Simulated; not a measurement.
Cd:

```
CELL_PARAMETERS angstrom
3.09307 0.00000 0.00000
-1.54653 2.67868 0.00000
0.00000 0.00000 10.43074
ATOMIC_POSITIONS crystal
Cd 0.66667 0.33333 0.75000
Cd 0.00000 0.00000 0.50000
Cd 0.33333 0.66667 0.25000
Cd 0.00000 0.00000 0.00000
```

Base run:

| Item | Value |
| --- | --- |
| Program | unnamed code |
| Functional | r2SCAN |
| Potentials or basis | all-electron LAPW, scalar-relativistic |
| Cutoff | 189 eV |
| Density cutoff | 756 eV |
| Basis error allowed | 0.002 eV/atom |
| k mesh | 10 × 10 × 3 |
| Occupations | fermi-dirac, width 0.05 eV |
| Spin | no spin polarisation |

Its results: pressure 0.2 GPa.

Question: The run is repeated on the same cell with these changes: functional from r2SCAN to LDA. What comes out?

Answer: Pressure -4.4 GPa.

Not every run made on this cell is shown here.

Wall time of the runs with 4 atoms in the input: LDA band structure, 25 s; r2SCAN band structure, 29 s. They ran on 2 threads of Arm Neoverse V1. This isn't a like-for-like benchmark. The hosts were shared, so the times are rough. The program was a development build.
